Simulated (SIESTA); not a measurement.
Mg2TeS under changes of volume

One of the cells (29.044 Å³/atom); the others are scaled copies at fixed shape and fractional positions:

```xyz
4
Lattice="2.1690 1.2523 7.1284 -2.1690 1.2523 7.1284 0.0000 -2.5046 7.1284" Properties=species:S:1:pos:R:3 pbc="T T T"
Te    0.0000    0.0000   18.7528
S     0.0000    0.0000    7.9955
Mg    0.0000    0.0000   10.4776
Mg    0.0000    0.0000    0.1984
```

The cell comes from a database or a generator and needn't be the stable form of this composition.

- Program: SIESTA 5.4.2
- Functional: PBEsol
- Potentials or basis: PseudoDojo 0.4 standard (PBEsol files)
- Basis: DZP (energy shift 0.003 Ry; two zetas on semicore shells)
- Grid cutoff: 800 Ry
- Energy shift: 0.003 Ry
- k mesh: 7 × 7 × 7
- Occupations: fermi-dirac, width 0.05 eV
- Spin: no spin polarisation

```csv
volume (Å³/atom),energy over the lowest point (meV/atom),pressure (GPa),gap on the mesh (eV),largest force (eV/Å)
26.766,11.63,2.7,1.50,0.184
27.336,3.95,1.6,1.44,0.140
27.905,0.00,0.6,1.38,0.098
29.044,?,?,?,?
29.614,7.34,-1.8,1.22,0.015
30.183,15.04,-2.5,1.17,0.044
```

**Question.** What does the run at 29.044 Å³/atom give?

**Answer.** Energy over the lowest point 2.09 meV/atom; pressure -1.1 GPa; gap on the mesh 1.27 eV; largest force 0.027 eV/Å.

Worked out: A Birch-Murnaghan fit of order 3 (a polynomial in V^(-2/3)) to the other rows has its minimum at 28.28 Å³/atom with B0 = V·E''(V) = 44 GPa and B' = 4.4 at fixed shape and positions, which overstates the stiffness. It gives 2.05 meV/atom at 29.044 Å³/atom, against the run's 2.09, and -dE/dV = -1.1 GPa, against -1.1. A straight line through the other rows of the gap, of slope -2.74 eV per unit of ln V (its deformation potential), gives 1.27 eV, against the run's 1.27.

Energies are extrapolated to zero smearing.

Caveats: spin-orbit coupling is left out, which moves the levels of the heavy elements; an odd mesh through Γ misses points on the zone boundary, where band edges often lie; the basis of atomic orbitals isn't converged, which shifts pressures, moduli and gaps.

Timing: 6 timed runs behind this (PBEsol single point; inputs of 4 atoms) needed 1.9 to 2.2 min of wall time each (median 2 min), on one thread of Arm Neoverse V2. Launch command of the longest: `siesta < Mg2TeS.fdf > Mg2TeS.out 2>&1`. The hosts were shared, so the times are rough.
